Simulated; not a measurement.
**Is this NiCl₂ result the lowest state?**

NiCl₂ is taken as a measured crystal structure (space group R-3m, primitive cell doubled), 6 atoms in the cell. Sizeable forces remain on the atoms, so the positions aren't those of the computed minimum. Source: COD entry 9009132, which need not be the ambient phase.

The calculation used DFT, PBE+U, PAW, plane waves, scalar-relativistic.

```yaml
crystal:
  lattice:
    - [-1.77150043, -1.02277625, 11.55666]
    - [1.77150043, -1.02277625, 11.55666]
    - [0.0, 2.0455525, 11.55666]
  atoms:
    - { symbol: Ni, position: [0.0, 0.0, 0.0], spin: 2.0 }
    - { symbol: Ni, position: [0.5, 0.5, 0.5], spin: -2.0 }
    - { symbol: Cl, position: [0.125, 0.125, 0.125] }
    - { symbol: Cl, position: [0.625, 0.625, 0.625] }
    - { symbol: Cl, position: [0.375, 0.375, 0.375] }
    - { symbol: Cl, position: [0.875, 0.875, 0.875] }
  symmetry: { detect: false, time_reversal: true }
magnetization:
  spin_polarized: true
hamiltonian:
  xc: pbe
  pseudopotentials: { kind: paw }
  hubbard:
    sites:
      - { site: 0, l: d, u_eff: 6.2, starting_ns: [{ spin: up, occupation_matrix: s0up }, { spin: down, occupation_matrix: s0down }] }
      - { site: 1, l: d, u_eff: 6.2, starting_ns: [{ spin: up, occupation_matrix: s1up }, { spin: down, occupation_matrix: s1down }] }
    occupation_matrices:
      s0up:
        matrix:
          - [0.999999, 0.0, 0.0, 0.0, 0.0]
          - [0.0, 0.999999, 0.0, 0.0, 0.0]
          - [0.0, 0.0, 0.999999, 0.0, 0.0]
          - [0.0, 0.0, 0.0, 0.999999, 0.0]
          - [0.0, 0.0, 0.0, 0.0, 0.999999]
      s0down:
        matrix:
          - [0.434445, -0.151091, -0.368987, -0.247731, -0.15922]
          - [-0.151091, 0.827256, -0.21164, -0.020245, 0.273628]
          - [-0.368987, -0.21164, 0.662693, -0.122393, 0.166154]
          - [-0.247731, -0.020245, -0.122393, 0.875543, -0.179459]
          - [-0.15922, 0.273628, 0.166154, -0.179459, 0.200061]
      s1down:
        matrix:
          - [0.999999, 0.0, 0.0, 0.0, 0.0]
          - [0.0, 0.999999, 0.0, 0.0, 0.0]
          - [0.0, 0.0, 0.999999, 0.0, 0.0]
          - [0.0, 0.0, 0.0, 0.999999, 0.0]
          - [0.0, 0.0, 0.0, 0.0, 0.999999]
      s1up:
        matrix:
          - [0.22811, 0.382677, 0.034053, 0.012158, 0.168303]
          - [0.382677, 0.711628, 0.058393, -0.189899, 0.138922]
          - [0.034053, 0.058393, 0.941059, 0.139765, -0.177095]
          - [0.012158, -0.189899, 0.139765, 0.6571, 0.411795]
          - [0.168303, 0.138922, -0.177095, 0.411795, 0.462102]
basis:
  ecutwfc: 420
kpoints:
  mp_grid: { grid: [6, 6, 6] }
scf:
  occupations: { method: fermi_dirac, width: 0.03 }
  lower_state_search: "off"
  max_iter: 200
output:
  forces: true
  stress: true
```

Command:
```sh
dft run input.yaml --threads 2 --pin off --max-ram 5120MiB --backend cpu --events-out ev --progress --plain --runs-dir out
```

Time: 4.9 min on 2 threads of Arm Neoverse V1, on a shared host, peak memory 1.1 GiB.

The end of the output:

```
SCF converged after 48 iterations
Magnetization: 0.0000 μB (32.0000 up, 32.0000 down)
Absolute magnetization: 4.0448 μB (∫|ρ↑−ρ↓|, with the PAW one-centre terms)
Spin contamination: 2.0023 ħ² per cell (⟨S²⟩ above its minimum at these occupations)
Per-site moments (μB) at R_I (Å): [(1.7215, 1.0329), (-1.7215, 1.0329), (-0.1082, 1.0329), (0.1082, 1.0329), (0.1082, 1.0329), (-0.1082, 1.0329)]
Free energy (F): -15998.626409 eV
Harris-Foulkes:  -15998.626409 eV  (|F-HF|=3.38e-8)
Internal energy: -15998.626409 eV  (E = F + TS)
E sigma→0 (E₀):  -15998.626409 eV
Fermi energy:    5.486496 eV
--- Specified on-site occupations, and those of the state reported ---
  electrons in the specified blocks: 16.0000 specified, 16.5644 found
  site 1 (l=d) ↑: largest change of an orbital's occupation 0.9843; electrons 3.0000 specified, 3.2885 found; spectral distance 0.2092
  site 0 (l=d) ↓: largest change of an orbital's occupation 0.9827; electrons 3.0000 specified, 3.2885 found; spectral distance 0.2092
  site 0 (l=d) ↑: largest change of an orbital's occupation 0.0014; electrons 5.0000 specified, 4.9937 found; spectral distance 0.0028
  site 1 (l=d) ↓: largest change of an orbital's occupation 0.0014; electrons 5.0000 specified, 4.9937 found; spectral distance 0.0028
--- Forces (eV/Å), atoms counted from 1 ---
  atom   1  Ni     0.00000001     0.00000000     0.00000000
  atom   2  Ni    -0.00000002     0.00000000    -0.00000002
  atom   3  Cl    -0.00004347     0.00010591     0.94006258
  atom   4  Cl    -0.00005907    -0.00005548     0.94007060
  atom   5  Cl     0.00005907     0.00005548    -0.94007056
  atom   6  Cl     0.00004347    -0.00010591    -0.94006261
--- Stress (GPa, compression-positive) ---
       -1.975073      -0.000204       0.000010
        0.000130      -1.974971      -0.000007
       -0.000128       0.000055      -3.689606
  P = ⅓ Tr σ = -2.5465 GPa (-25.465 kbar)
```

A static U favours moments and orbital order; the result depends on U and need not be the measured state.

Site moments are taken inside atomic spheres and don't add up to the total.

Eigenvalues of the Hubbard occupation matrices: Ni1 up 1.00 1.00 1.00 1.00 1.00, down 0.15 0.15 1.00 1.00 1.00; Ni2 up 0.15 0.15 1.00 1.00 1.00, down 1.00 1.00 1.00 1.00 1.00.

Question: Would you trust this as the ground state? If a lower solution is known, describe it.

Answer: As far as the runs go, yes: it is the lowest of 4 states reached by 15 converged runs, and the next lies 0.5 meV/atom higher (ferromagnetic, site moments Ni1 1.72, Ni2 1.72 μB, total 4.00 μB per cell, a gap of 2.90 eV on the k-mesh). The typed fillings weren't kept. That doesn't prove a ground state. States within about 5 meV/atom are too close for this mesh, smearing and search to settle their order. This multiple of the primitive cell fits some opposed orders; other multiples fit others. Only collinear orders within this cell were tried; the true ground state may need a larger cell.
